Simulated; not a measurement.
# MgSe: the effect of functional

The system is MgSe.

```
Se Mg
1.0
     0.00000    2.96893    2.96893
     2.96893    0.00000    2.96893
     2.96893    2.96893    0.00000
Se Mg
1 1
Direct
  0.75000 0.75000 0.75000
  0.00000 0.00000 0.00000
```

The cell comes from a database or a generator and needn't be the stable form of this composition.

Alike in all runs:

* Program: an electronic-structure code
* Task: single point
* Potentials or basis: all-electron PAW datasets made for the crystal
* k mesh: 4 × 4 × 4
* Occupations: fermi-dirac, width 0.05 eV
* Spin: no spin polarisation

| functional | cutoff | gap on the mesh (eV) | pressure (GPa) |
| --- | --- | --- | --- |
| PBE | 160 eV (chosen from the basis error) | ? | ? |
| HSE06 | 250 eV (chosen from the basis error) | 3.65 | 0.5 |
| PBE0 | 250 eV (chosen from the basis error) | 4.32 | 0.4 |

Question: What does the run with functional PBE give?

Answer: gap on the mesh 2.66 eV; pressure 1.5 GPa.

Caveats: all runs use coarse meshes.

The runs don't all hold the same shells in valence.

Wall time of the runs with 2 atoms in the input: PBE single point, 4.6 s; PBE0 single point, 23 s; HSE06 single point, 38 s. They ran on one thread of Intel Xeon at 2.7 GHz. The times give a sense of scale, and aren't a controlled comparison. The hosts were shared, and the program was a development build.
